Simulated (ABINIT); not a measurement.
Input of an ABINIT 10.8.3 (patched build) run:

Contents of run.abi:

```
ndtset 2

pp_dirpath "./"
pseudos "Hf.GGA_PBE-JTH.xml, S.GGA_PBE-JTH.xml"

acell 6.8779684858 6.8779684858 11.4433545989
rprim
     1.0000000000     0.0000000000     0.0000000000
    -0.5000000000     0.8660254038     0.0000000000
     0.0000000000     0.0000000000     1.0000000000
ntypat 2
znucl 72 16
natom 3
typat 1 2 2
xred
     0.0000000000     0.0000000000     0.0000000000
     0.3333333333     0.6666666667     0.2360479500
     0.6666666667     0.3333333333     0.7639520500

ecut 544.227725 eV
pawecutdg 40.0

ixc -150130

occopt 3
tsmear 0.05 eV

nstep 100

iomode 3
prtwf 0
prteig 0
prtebands 0
enunit 2
prtden1 1

kptopt1 1
ngkpt1 8 8 5
nshiftk1 1
shiftk1 0.0 0.0 0.0
nband1 16
tolvrs1 1.0e-9

iscf2 -2
getden2 1
nband2 20
nbdbuf2 2
tolwfr2 1.0e-12
kptopt2 -7
ndivsm2 6
prteig2 1
kptbounds2
     0.0000000000     0.0000000000     0.0000000000
     0.5000000000     0.0000000000     0.0000000000
     0.3333333333     0.3333333333     0.0000000000
     0.0000000000     0.0000000000     0.0000000000
     0.0000000000     0.0000000000     0.5000000000
     0.5000000000     0.0000000000     0.5000000000
     0.3333333333     0.3333333333     0.5000000000
     0.0000000000     0.0000000000     0.5000000000
```

Potentials or basis: JTH PAW PBE v2.0.

Launch:

```bash
$ abinit run.abi > log 2>&1
```

(1) Predict the pressure.

(2) What does it give for the largest force?

(3) Estimate the band gap along the path.

Answers

(1) -2.5 GPa.

(2) 0.090 eV/Å.

(3) 1.10 eV, indirect (least direct gap 1.91 eV).

Caveat: the PAW data sets were made with another functional, which shifts forces and pressure a little; spin-orbit coupling is left out, which moves the levels of the heavy elements.

**Experimental background.**

“Stress-Tuned Optical Transitions in Layered 1T-MX2 (M= Hf, Zr, Sn; X= S, Se) Crystals”, 2022, arxiv:2210.12074 quotes, for a bulk crystal of HfS2: band gap 1.96 eV (indirect).

Measured gap of HfS2: 1.96 eV (indirect; quoted in “Stress-Tuned Optical Transitions in Layered 1T-MX2 (M= Hf, Zr, Sn; X= S, Se) Crystals”, 2022, arxiv:2210.12074). This calculation gives 1.10 eV (-0.86 eV). Spin-orbit coupling on Hf is left out. The value is that of SOGGA, without temperature or zero-point motion. The cell is a database's relaxed one, not the measured one, which moves gaps too.

Cost: the SOGGA band structure behind this (3 atoms in its input) needed 2.2 min of wall time on one thread of Arm Neoverse V1. The host was shared, so the time is rough.
